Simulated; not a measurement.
Does relaxation matter for the field gradients of CsAlF4?

Start: an entry of the Crystallography Open Database (COD).

Space group P-62m (No. 189); a = 9.5000, c = 3.7130 Å, γ = 120.00°.

| site | Wyckoff | site symmetry | x | y | z |
| --- | --- | --- | --- | --- | --- |
| Cs | 3g | m2m | 0.5694 | 0.0000 | 0.5000 |
| Al | 3f | m2m | 0.2150 | 0.0000 | 0.0000 |
| F7 | 6j | m.. | 0.4191 | 0.1565 | 0.0000 |
| F13 | 3g | m2m | 0.2068 | 0.0000 | 0.5000 |
| F16 | 3f | m2m | 0.8458 | 0.0000 | 0.0000 |

One atom of each set is listed.

Method: Kohn–Sham DFT, PBE, plane waves and PAW, scalar-relativistic, 420 eV cutoff, Γ-centred 3×3×7 k-points, Fermi–Dirac smearing 0.02 eV.

The largest force at the start is 0.37 eV/Å. Relaxing the ions at fixed cell moves them by 0.045 Å at most (atom 10, F) and 0.034 Å rms.

```tsv
site	moved (Å)	first shell before	first shell after	V_zz before (10²¹ V/m²)	η before
Cs	0.009	13 F at 3.13–3.54 Å; also 2 Cs at 3.71 Å	13 F at 3.11–3.55 Å; also 2 Cs at 3.71 Å	-4.73	0.98
Al	0.038	6 F at 1.76–1.86 Å	6 F at 1.77–1.86 Å	1.86	0.20
F7	0.045	1 Al at 1.76 Å	1 Al at 1.77 Å	6.03	0.06
F13	0.034	2 Al at 1.86 Å, angle 175°	2 Al at 1.86 Å, angle 175°	11.88	0.03
F16	0.018	2 Al at 1.82 Å, angle 152°	2 Al at 1.86 Å, angle 152°	10.63	0.15
```

**Question.** How do the gradients change?

**Answer.** 

| site | V_zz after | η after | change of V_zz |
| --- | --- | --- | --- |
| Cs | 4.50 | 0.94 | – |
| Al | 1.61 | 0.28 | -0.25 |
| F7 | 6.28 | 0.07 | +0.25 |
| F13 | 12.11 | 0.02 | +0.23 |
| F16 | 11.01 | 0.15 | +0.38 |

The largest change of V_zz along a kept axis is on F16, from 10.63 to 11.01. In per cent, |V_zz| changes by -14 on Al, +2 to +4 on F (all sites that start above 0.5, bar those whose gradient vanishes or changes sign or whose main axis turns by over 40°). On Cs the largest principal value lies along another axis in the second run, so the two V_zz can't be compared directly.

Without spin–orbit coupling (the program notes it for Cs) the gradients can shift by some per cent, and by up to a factor of two, as the program warns.

Cost: of two timed runs behind this (inputs of 18 atoms), the shorter took 29 s of wall time and the longer 1.9 min, on one thread of Intel Xeon Platinum 8488C (Sapphire Rapids). Launch command: `dft run input.yaml --threads 1 --pin off --max-ram 3072MiB --backend cpu --events-out ev --progress --plain --runs-dir out`. The hosts were shared with other jobs. The program was a development build.
